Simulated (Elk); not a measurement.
# Magneto-optics of EuSe (Pm-3m)

```
Eu Se
1.0
     3.77602    0.00000    0.00000
     0.00000    3.77602    0.00000
     0.00000    0.00000    3.77602
Eu Se
1 1
Direct
  0.00000 0.00000 0.00000
  0.50000 0.50000 0.50000
```

The geometry is a structure from the Materials Project, held fixed and not relaxed.

Settings: LDA, 8×8×8 k mesh, Fermi–Dirac smearing of 0.08 eV. Elk is version 11.2.3 with local patches, all-electron APW+lo. Site moments are integrated in spheres about the atoms. Seed fields start moments on Eu1↑.

Spin–orbit coupling is on, with moments along z. The ground state is converged again, to looser thresholds, on a 12×12×12 mesh, where the moments are read and the optical conductivity of independent particles is summed with a Lorentzian width of 0.5 eV and a Drude term of the same width. θ + iε = −σxy/(σxx √(1 + 4πiσxx/ω)) for light along z, polarised along x, and the spin magnetisation along +z, which has the majority spins' angular momentum along −z.

```csv
ħω (eV),rotation θ (°),ellipticity ε (°),Re σxx (10¹⁵ s⁻¹),ω Im σxy (10³⁰ s⁻²)
0.50,-0.415,+0.163,1.70,+0.039
0.80,-0.610,-0.159,1.39,+0.065
1.10,-0.325,-0.509,1.24,+0.068
1.40,+0.033,-0.364,1.21,+0.050
1.70,+0.024,-0.148,1.29,+0.030
2.00,-0.045,-0.092,1.48,+0.022
2.29,-0.118,-0.099,1.73,+0.024
2.59,-0.144,-0.182,2.02,+0.072
2.89,-0.069,-0.274,2.28,+0.165
3.19,+0.064,-0.249,2.57,+0.214
3.49,+0.110,-0.164,3.01,+0.198
3.79,+0.113,-0.107,3.70,+0.170
4.09,+0.112,-0.062,4.52,+0.097
4.39,+0.108,-0.026,5.25,-0.012
4.69,+0.099,+0.026,5.65,-0.164
4.99,+0.064,+0.071,5.63,-0.219
5.29,-0.005,+0.112,5.49,-0.152
5.59,-0.104,+0.068,5.28,+0.122
5.89,-0.096,-0.047,4.97,+0.231
6.19,+0.015,-0.062,4.68,+0.009
6.49,+0.067,+0.048,4.40,-0.152
6.78,-0.011,+0.155,4.06,-0.004
```

Q: What spin and orbital moments go with this spectrum?

A: Site moments (μB): Eu1 6.84, Se2 -0.06. Cell moment 6.95 μB. Orbital moments in the spheres (μB, signed like the spin moments): Eu1 -0.152, Se2 -0.001.

Elk makes no search for lower states. An unnamed-code run of the same cell ends with similar spin moments, but no second code checked the orbital moments or the optical spectrum, which moves with the basis, the empty states and the mesh. Without U a semilocal functional puts the f levels too near the Fermi level, which can change moments and the order of magnetic states; site and cell moments are spin moments. With open f shells a run can end in a state that isn't the lowest. Elk adds the coupling by second variation, which makes splittings of heavy p states low. These are results for the start and cell typed. The real compound can order otherwise, in a larger cell, or not at all, since semilocal functionals at zero temperature often overstate magnetism.

Run time: the Elk run behind this (2 atoms in its input) took 3.8 min on 2 threads of Arm Neoverse V2. Launch command: `OMP_NUM_THREADS=2 elk`. The host was shared, so the time is rough.
